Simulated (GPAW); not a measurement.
# CuPd (Cmmm) in GPAW: settings compared

Aim: see how the results for CuPd move with the level of theory and the settings. Levels: PBEsol, PBEsol+D3. Tasks: relaxation of cell and atoms.

All numbers are computed with GPAW 26.7.0; they aren't measurements. Logs are shortened: lines on timing, memory, paths and dates and some standing lists are left out, and cuts for length are marked. The log counts tension as positive stress, the text compression.

**1. Starting point**

It takes space group Cmmm (No. 65, orthorhombic). Conventional cell: a = 3.035 Å, b = 4.394 Å, c = 4.188 Å, α = 90.00°, β = 90.00°, γ = 90.00°. Pd (site symmetry mmm) has 4 Cu at 2.59 Å and 4 Pd at 2.67 Å as nearest neighbours. Cu (site symmetry mmm) is surrounded by 4 Pd at 2.59 Å and 4 Cu at 2.67 Å.

The cell comes from a database or a generator and needn't be the stable form of this composition.

**2. Relaxation of cell and atoms, PBEsol**

Input file run.py:

```python
from ase import Atoms
from ase.filters import FrechetCellFilter
from ase.io import write
from ase.optimize import BFGS
from gpaw import GPAW, PW, setup_paths

setup_paths.insert(0, '.')

atoms = Atoms(['Pd', 'Cu'],
              cell=[[1.517327, -2.19697, 0.0],
                    [1.517327, 2.19697, 0.0],
                    [0.0, 0.0, 4.187999]],
              scaled_positions=[[0.5, 0.5, 0.5],
                                [0.0, 0.0, 0.0]],
              pbc=True)

calc = GPAW(mode=PW(600),
            xc='PBEsol',
            kpts={'size': (8, 8, 5), 'gamma': True},
            occupations={'name': 'fermi-dirac', 'width': 0.05},
            nbands=26,
            convergence={'density': 1e-05, 'forces': 0.0001},
            maxiter=150,
            txt='gpaw.txt')
atoms.calc = calc
opt = BFGS(FrechetCellFilter(atoms), trajectory='relax.traj', logfile='-')
done = opt.run(fmax=0.02, steps=60)
calc.write('gs.gpw')
write('result.traj', atoms)
print('Converged:', done)
print('Cell:', atoms.cell.cellpar().round(4))
print('Volume:', round(atoms.get_volume(), 4))
print(atoms.get_scaled_positions().round(5))
```

Potentials or basis: PAW data sets generated in the run's folder for this functional, pw.

Started as:

```console
$ gpaw-setup -f PBEsol Cu Pd
$ OMP_NUM_THREADS=1 python run.py
```

gpaw.txt:

```text
__  _  _
 | _ |_)|_||  |
 |__||  | ||/\| - 26.7.0

Input parameters:
  mode=PW(ecut=600.0),
  convergence={'density': 1e-05, 'forces': 0.0001},
  kpts=MonkhorstPack(size=(8, 8, 5), gamma=True),
  maxiter=150,
  nbands=26,
  occupations=Occupations(name='fermi-dirac', width=0.05),
  xc=XC(name='PBEsol')

Diagonalizing LCAO Hamiltonian
Converting LCAO to pw mode

           Pd

       Cu

Atoms  # Å, Bohr magnetons
|   | symbol |        x |        y |        z |    initial magnetic moments |
|---|--------|----------|----------|----------|-----------------------------|
| 0 |     Pd | 1.517327 | 0.000000 | 2.093999 | ( 0.0000,  0.0000,  0.0000) |
| 1 |     Cu | 0.000000 | 0.000000 | 0.000000 | ( 0.0000,  0.0000,  0.0000) |
[... 710 lines left out ...]
          Pd

       Cu

Atoms  # Å, Bohr magnetons
|   | symbol |        x |         y |        z |    initial magnetic moments |
|---|--------|----------|-----------|----------|-----------------------------|
| 0 |     Pd | 1.491081 | -0.000000 | 2.063040 | ( 0.0000,  0.0000,  0.0000) |
| 1 |     Cu | 0.000000 |  0.000000 | 0.000000 | ( 0.0000,  0.0000,  0.0000) |

Unit cell  # Å
| periodic |         x |         y |         z |  lengths |     angles |
|----------|-----------|-----------|-----------|----------|------------|
|      yes |  1.491081 | -2.164623 |  0.000000 | 2.628482 |  90.000000 |
|      yes |  1.491081 |  2.164623 | -0.000000 | 2.628482 |  90.000000 |
|      yes | -0.000000 | -0.000000 |  4.126080 | 4.126080 | 110.878690 |

Number of symmetries: 8
Symmetry operations  # r_c * U_cc + t_c -> r_c
|   | kind |            matrix            |
|---|------|------------------------------|
| 0 |  E   |  1, 0, 0,  0, 1, 0,  0, 0, 1 |
| 1 |  σ   |  1, 0, 0,  0, 1, 0,  0, 0,-1 |
| 2 |  σ   |  0, 1, 0,  1, 0, 0,  0, 0, 1 |
| 3 |  C2  |  0, 1, 0,  1, 0, 0,  0, 0,-1 |
| 4 |  σ   |  0,-1, 0, -1, 0, 0,  0, 0, 1 |
| 5 |  C2  |  0,-1, 0, -1, 0, 0,  0, 0,-1 |
| 6 |  C2  | -1, 0, 0,  0,-1, 0,  0, 0, 1 |
| 7 |  i   | -1, 0, 0,  0,-1, 0,  0, 0,-1 |
[... 209 lines left out ...]
          Pd

       Cu

Atoms  # Å, Bohr magnetons
|   | symbol |        x |         y |        z |    initial magnetic moments |
|---|--------|----------|-----------|----------|-----------------------------|
| 0 |     Pd | 1.490662 |  0.000000 | 2.063761 | ( 0.0000,  0.0000,  0.0000) |
| 1 |     Cu | 0.000000 | -0.000000 | 0.000000 | ( 0.0000,  0.0000,  0.0000) |

Unit cell  # Å
| periodic |         x |         y |         z |  lengths |     angles |
|----------|-----------|-----------|-----------|----------|------------|
|      yes |  1.490662 | -2.165210 |  0.000000 | 2.628727 |  90.000000 |
|      yes |  1.490662 |  2.165210 | -0.000000 | 2.628727 |  90.000000 |
|      yes | -0.000000 | -0.000000 |  4.127522 | 4.127522 | 110.908252 |

Number of symmetries: 8
Symmetry operations  # r_c * U_cc + t_c -> r_c
|   | kind |            matrix            |
|---|------|------------------------------|
| 0 |  E   |  1, 0, 0,  0, 1, 0,  0, 0, 1 |
| 1 |  σ   |  1, 0, 0,  0, 1, 0,  0, 0,-1 |
| 2 |  σ   |  0, 1, 0,  1, 0, 0,  0, 0, 1 |
| 3 |  C2  |  0, 1, 0,  1, 0, 0,  0, 0,-1 |
| 4 |  σ   |  0,-1, 0, -1, 0, 0,  0, 0, 1 |
| 5 |  C2  |  0,-1, 0, -1, 0, 0,  0, 0,-1 |
| 6 |  C2  | -1, 0, 0,  0,-1, 0,  0, 0, 1 |
| 7 |  i   | -1, 0, 0,  0,-1, 0,  0, 0,-1 |
[... 902 lines left out ...]
|         20 |        32.557 |     0.000 |
|         21 |        33.017 |     0.000 |
|        ... |               |           |
|         25 |        34.769 |     0.000 |

No gap
No difference between direct/indirect transitions

Stress tensor  # eV/Ang^3
|         x |        y |        z |
|-----------|----------|----------|
| -0.013767 | 0.000000 | 0.000000 |
|  0.000000 | 0.032506 | 0.000000 |
|  0.000000 | 0.000000 | 0.042454 |

Forces  # eV/Ang
|        x |        y |       z |
|----------|----------|---------|
| -0.00000 | -0.00000 | 0.00000 |  # Pd   0
| -0.00000 |  0.00000 | 0.00000 |  # Cu   1

Interpolating wave functions to new cell

          Pd

       Cu

Atoms  # Å, Bohr magnetons
|   | symbol |        x |         y |         z |    initial magnetic moments |
|---|--------|----------|-----------|-----------|-----------------------------|
| 0 |     Pd | 1.427433 | -0.000000 |  2.128270 | ( 0.0000,  0.0000,  0.0000) |
| 1 |     Cu | 0.000000 | -0.000000 | -0.000000 | ( 0.0000,  0.0000,  0.0000) |
[... 216 lines left out ...]
Stress tensor  # eV/Ang^3
|        x |        y |        z |
|----------|----------|----------|
| 0.015559 | 0.000000 | 0.000000 |
| 0.000000 | 0.005727 | 0.000000 |
| 0.000000 | 0.000000 | 0.012823 |

Forces  # eV/Ang
|        x |        y |       z |
|----------|----------|---------|
|  0.00000 | -0.00000 | 0.00000 |  # Pd   0
| -0.00000 |  0.00000 | 0.00000 |  # Cu   1

Interpolating wave functions to new cell

          Pd

       Cu

Atoms  # Å, Bohr magnetons
|   | symbol |        x |         y |         z |    initial magnetic moments |
|---|--------|----------|-----------|-----------|-----------------------------|
| 0 |     Pd | 1.419969 | -0.000000 |  2.131941 | ( 0.0000,  0.0000,  0.0000) |
| 1 |     Cu | 0.000000 | -0.000000 | -0.000000 | ( 0.0000,  0.0000,  0.0000) |
[... 445 lines left out ...]
|         20 |        32.101 |     0.000 |
|         21 |        32.673 |     0.000 |
|        ... |               |           |
|         25 |        36.094 |     0.000 |

No gap
No difference between direct/indirect transitions

Stress tensor  # eV/Ang^3
|         x |         y |        z |
|-----------|-----------|----------|
| -0.010531 |  0.000000 | 0.000000 |
|  0.000000 | -0.001662 | 0.000000 |
|  0.000000 |  0.000000 | 0.000751 |

Forces  # eV/Ang
|       x |        y |       z |
|---------|----------|---------|
| 0.00000 |  0.00000 | 0.00000 |  # Pd   0
| 0.00000 | -0.00000 | 0.00000 |  # Cu   1

Interpolating wave functions to new cell

          Pd

       Cu

Atoms  # Å, Bohr magnetons
|   | symbol |        x |         y |         z |    initial magnetic moments |
|---|--------|----------|-----------|-----------|-----------------------------|
| 0 |     Pd | 1.402247 | -0.000000 |  2.138653 | ( 0.0000,  0.0000,  0.0000) |
| 1 |     Cu | 0.000000 | -0.000000 | -0.000000 | ( 0.0000,  0.0000,  0.0000) |
[... 207 lines left out ...]
|         20 |        31.536 |     0.000 |
|         21 |        32.104 |     0.000 |
|        ... |               |           |
|         25 |        36.133 |     0.000 |

No gap
No difference between direct/indirect transitions

Stress tensor  # eV/Ang^3
|        x |         y |        z |
|----------|-----------|----------|
| 0.003060 |  0.000000 | 0.000000 |
| 0.000000 | -0.000682 | 0.000000 |
| 0.000000 |  0.000000 | 0.003516 |

Forces  # eV/Ang
|       x |        y |       z |
|---------|----------|---------|
| 0.00000 | -0.00000 | 0.00000 |  # Pd   0
| 0.00000 | -0.00000 | 0.00000 |  # Cu   1

Interpolating wave functions to new cell

          Pd

       Cu

Atoms  # Å, Bohr magnetons
|   | symbol |        x |         y |         z |    initial magnetic moments |
|---|--------|----------|-----------|-----------|-----------------------------|
| 0 |     Pd | 1.398604 | -0.000000 |  2.139920 | ( 0.0000,  0.0000,  0.0000) |
| 1 |     Cu | 0.000000 | -0.000000 | -0.000000 | ( 0.0000,  0.0000,  0.0000) |
[... 205 lines left out ...]
|         20 |        31.623 |     0.000 |
|         21 |        32.190 |     0.000 |
|        ... |               |           |
|         25 |        36.142 |     0.000 |

No gap
No difference between direct/indirect transitions

Stress tensor  # eV/Ang^3
|        x |         y |        z |
|----------|-----------|----------|
| 0.000788 |  0.000000 | 0.000000 |
| 0.000000 | -0.001211 | 0.000000 |
| 0.000000 |  0.000000 | 0.002010 |

Forces  # eV/Ang
|        x |       y |       z |
|----------|---------|---------|
| -0.00000 | 0.00000 | 0.00000 |  # Pd   0
|  0.00000 | 0.00000 | 0.00000 |  # Cu   1

Interpolating wave functions to new cell
[... 215 lines left out ...]
|         20 |        31.652 |     0.000 |
|         21 |        32.220 |     0.000 |
|        ... |               |           |
|         25 |        36.145 |     0.000 |

No gap
No difference between direct/indirect transitions

Stress tensor  # eV/Ang^3
|         x |         y |        z |
|-----------|-----------|----------|
| -0.000183 |  0.000000 | 0.000000 |
|  0.000000 | -0.001260 | 0.000000 |
|  0.000000 |  0.000000 | 0.001027 |

Forces  # eV/Ang
|       x |       y |       z |
|---------|---------|---------|
| 0.00000 | 0.00000 | 0.00000 |  # Pd   0
| 0.00000 | 0.00000 | 0.00000 |  # Cu   1

# Writing to gs.gpw (mode='')
```

Run time: 4.5 min. Hardware: 1 thread of Arm Neoverse V2, shared host; peak memory 0.3 GiB.

Results:

* Free energy: -8.8683 eV
* Relaxed volume: 13.33 Å³/atom
* Relaxed cell: a = 2.630 Å, b = 2.630 Å, c = 4.279 Å, α = 90.00°, β = 90.00°, γ = 115.81°
* Space group after relaxing (to 0.05 Å): Cmmm (No. 65)
* Energy gained by relaxing: 20.0 meV/atom
* Ionic steps: 14
* Pressure after relaxing: 0.0 GPa
* Band gap on the k mesh: none (metal or under the smearing width)

The path:
| step | energy change (eV) | largest force (eV/Å) | pressure (GPa) | volume (Å³) |
| --- | --- | --- | --- | --- |
| 1 | 0.0000 | 0.0000 | -7.44 | 27.92 |
| 2 | -0.0154 | 0.0000 | -5.45 | 27.54 |
| 3 | -0.0308 | 0.0000 | 0.52 | 26.56 |
| 4 | -0.0310 | 0.0000 | 0.00 | 26.63 |
| 5 | -0.0310 | 0.0000 | -0.06 | 26.64 |
| 6 | -0.0324 | 0.0000 | -1.12 | 26.81 |
| 7 | -0.0343 | 0.0000 | -2.32 | 27.00 |
| 8 | 0.0039 | 0.0000 | -3.27 | 27.36 |
| 9 | -0.0362 | 0.0000 | -1.82 | 26.92 |
| 10 | -0.0375 | 0.0000 | -1.45 | 26.87 |
| 11 | -0.0378 | 0.0000 | 0.61 | 26.59 |
| 12 | -0.0398 | 0.0000 | -0.31 | 26.70 |
| 13 | -0.0399 | 0.0000 | -0.08 | 26.67 |
| 14 | -0.0399 | 0.0000 | 0.02 | 26.65 |

Final structure:
```yaml
crystal:
  lattice:
    - [1.39744, -2.22830, 0.00000]
    - [1.39744, 2.22830, 0.00000]
    - [0.00000, 0.00000, 4.27950]
  atoms:
    - { symbol: Pd, position: [0.50000, 0.50000, 0.50000] }
    - { symbol: Cu, position: [0.00000, 0.00000, 0.00000] }
```

Caveat: with these Cu and Au data sets, volumes or pressures lay over 1.5 % or 2 GPa off other programs in two to four cells of ten; the real-space grid changes only in steps as the cell moves.

**3. Relaxation of cell and atoms, PBEsol+D3**

Changes to run.py since step 2:

```diff
@@ -1,2 +1,3 @@
 from ase import Atoms
+from ase.calculators.mixing import SumCalculator
 from ase.filters import FrechetCellFilter
@@ -4,2 +5,3 @@
 from ase.optimize import BFGS
+from dftd3.ase import DFTD3
 from gpaw import GPAW, PW, setup_paths
@@ -24,3 +26,3 @@
             txt='gpaw.txt')
-atoms.calc = calc
+atoms.calc = SumCalculator([calc, DFTD3(method='pbesol', damping='d3zero')])
 opt = BFGS(FrechetCellFilter(atoms), trajectory='relax.traj', logfile='-')
```

Potentials or basis: PAW data sets generated in the run's folder for this functional, pw.

Started as:

```console
$ gpaw-setup -f PBEsol Cu Pd
$ OMP_NUM_THREADS=1 python run.py
```

gpaw.txt:

```text
__  _  _
 | _ |_)|_||  |
 |__||  | ||/\| - 26.7.0

Input parameters:
  mode=PW(ecut=600.0),
  convergence={'density': 1e-05, 'forces': 0.0001},
  kpts=MonkhorstPack(size=(8, 8, 5), gamma=True),
  maxiter=150,
  nbands=26,
  occupations=Occupations(name='fermi-dirac', width=0.05),
  xc=XC(name='PBEsol')

Diagonalizing LCAO Hamiltonian
Converting LCAO to pw mode

           Pd

       Cu

Atoms  # Å, Bohr magnetons
|   | symbol |        x |        y |        z |    initial magnetic moments |
|---|--------|----------|----------|----------|-----------------------------|
| 0 |     Pd | 1.517327 | 0.000000 | 2.093999 | ( 0.0000,  0.0000,  0.0000) |
| 1 |     Cu | 0.000000 | 0.000000 | 0.000000 | ( 0.0000,  0.0000,  0.0000) |

Unit cell  # Å
| periodic |        x |         y |        z |  lengths |     angles |
|----------|----------|-----------|----------|----------|------------|
|      yes | 1.517327 | -2.196970 | 0.000000 | 2.670011 |  90.000000 |
|      yes | 1.517327 |  2.196970 | 0.000000 | 2.670011 |  90.000000 |
|      yes | 0.000000 |  0.000000 | 4.187999 | 4.187999 | 110.738569 |

Number of symmetries: 8
[... 403 lines left out ...]
Energy contributions relative to reference atoms: (reference = -182145.080676)

Energy contributions:
  Kinetic:         -16.597367
  Coulomb:           9.209042
  Zero:             -0.112079
  External:          0.000000
  Xc:               -1.339038
  Entropy:          -0.011090
  Spinorbit:         0.000000
  ----------------------------
  Free energy:      -8.850533
  Extrapolated:     -8.844988
[... 28 lines left out ...]
No gap
No difference between direct/indirect transitions

Stress tensor  # eV/Ang^3
|        x |        y |        z |
|----------|----------|----------|
| 0.029624 | 0.000000 | 0.000000 |
| 0.000000 | 0.024121 | 0.000000 |
| 0.000000 | 0.000000 | 0.025079 |

Forces  # eV/Ang
|        x |       y |       z |
|----------|---------|---------|
|  0.00000 | 0.00000 | 0.00000 |  # Pd   0
| -0.00000 | 0.00000 | 0.00000 |  # Cu   1
[... 2140 lines left out ...]
Stress tensor  # eV/Ang^3
|         x |         y |         z |
|-----------|-----------|-----------|
| -0.053186 | -0.000000 |  0.000000 |
| -0.000000 | -0.039451 |  0.000000 |
|  0.000000 |  0.000000 | -0.024530 |

Forces  # eV/Ang
|        x |        y |       z |
|----------|----------|---------|
|  0.00000 | -0.00000 | 0.00000 |  # Pd   0
| -0.00000 |  0.00000 | 0.00000 |  # Cu   1

Interpolating wave functions to new cell

          Pd
[... 701 lines left out ...]
Forces  # eV/Ang
|       x |        y |       z |
|---------|----------|---------|
| 0.00000 | -0.00000 | 0.00000 |  # Pd   0
| 0.00000 |  0.00000 | 0.00000 |  # Cu   1

# Writing to gs.gpw (mode='')
```

It took 4.5 min on 1 thread of Arm Neoverse V2, shared host; peak memory 0.3 GiB.

What came out:

```
Free energy                            : -9.9727 eV
Relaxed volume                         : 12.91 Å³/atom
Relaxed cell                           : a = 2.600 Å, b = 2.600 Å, c = 4.301 Å, α = 90.00°, β = 90.00°, γ = 117.42°
Space group after relaxing (to 0.05 Å) : Cmmm (No. 65)
Energy gained by relaxing              : 64.5 meV/atom
Ionic steps                            : 14
Pressure after relaxing                : 0.1 GPa
Band gap on the k mesh                 : none (metal or under the smearing width)
Dispersion energy per atom             : -0.564 eV
```

Step by step:
| step | energy change (eV) | largest force (eV/Å) | pressure (GPa) | volume (Å³) |
| --- | --- | --- | --- | --- |
| 1 | 0.0000 | 0.0000 | -11.78 | 27.92 |
| 2 | -0.0399 | 0.0000 | -9.01 | 27.31 |
| 3 | -0.0853 | 0.0000 | 1.79 | 25.55 |
| 4 | -0.0871 | 0.0000 | 0.09 | 25.79 |
| 5 | -0.0881 | 0.0000 | -0.22 | 25.83 |
| 6 | -0.1066 | 0.0000 | -4.24 | 26.43 |
| 7 | -0.0176 | 0.0000 | -7.12 | 27.25 |
| 8 | -0.1177 | 0.0000 | -3.57 | 26.32 |
| 9 | -0.1232 | 0.0000 | -2.85 | 26.22 |
| 10 | -0.1282 | 0.0000 | -0.14 | 25.86 |
| 11 | -0.1289 | 0.0000 | -0.23 | 25.86 |
| 12 | -0.1290 | 0.0000 | -0.03 | 25.83 |
| 13 | -0.1290 | 0.0000 | 0.11 | 25.81 |
| 14 | -0.1290 | 0.0000 | 0.10 | 25.81 |

Final structure:
```
Pd Cu
1.0
     1.35046   -2.22209    0.00000
     1.35046    2.22209    0.00000
     0.00000    0.00000    4.30053
Pd Cu
1 1
Direct
  0.50000 0.50000 0.50000
  0.00000 0.00000 0.00000
```

Caveat: with these Cu and Au data sets, volumes or pressures lay over 1.5 % or 2 GPa off other programs in two to four cells of ten; the real-space grid changes only in steps as the cell moves; pairwise dispersion overbinds metals, which lowers pressure and volume.
